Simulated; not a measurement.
ZrCl, DFT, LDA, all-electron PAW with datasets made for the crystal, scalar-relativistic, run on 1 thread of Arm Neoverse V1 on a shared host.

The geometry is COD entry 1530903, unchecked; take it as a test cell. The listed cell was then made from it by scaling, straining or moving an atom.

Command: `dft run input.yaml --threads 1 --pin off --max-ram 4096MiB --backend cpu --events-out ev --progress --plain --runs-dir out`

```yaml
crystal:
  lattice:
    - [1.6708985939, 0.964693753, 8.88667]
    - [-1.6708985939, 0.964693753, 8.88667]
    - [0.0, -1.929387506, 8.88667]
  atoms:
    - { symbol: Zr, position: [0.1276, 0.1276, 0.1276] }
    - { symbol: Zr, position: [0.8724, 0.8724, 0.8724] }
    - { symbol: Cl, position: [0.3708, 0.3708, 0.3708] }
    - { symbol: Cl, position: [0.6292, 0.6292, 0.6292] }
kpoints:
  mp_grid: { grid: [9, 9, 9] }
scf:
  occupations: { method: fermi_dirac, width: 0.02 }
hamiltonian:
  xc: lda
  pseudopotentials: { kind: all_electron, datasets: crystal }
output:
  forces: true
  stress: true
  eigenvalues: true
  efg: { contact_densities: true }
```

Task: How large is the problem that the program sets up?

Result: 85 irreducible k-points, 743 plane waves at Γ, 29 bands.

Task: About how long does it take, and how much memory does it use?

Result: 30 s of wall time for 9 SCF iterations, with a peak of 0.7 GiB. Times on shared machines scatter by tens of per cent.

Task: And the same cell and mesh by PAW (frozen-core files), asked for forces, stress, eigenvalues, efg, on the same hardware?

Result: 9.3 s, peak memory 0.45 GiB.
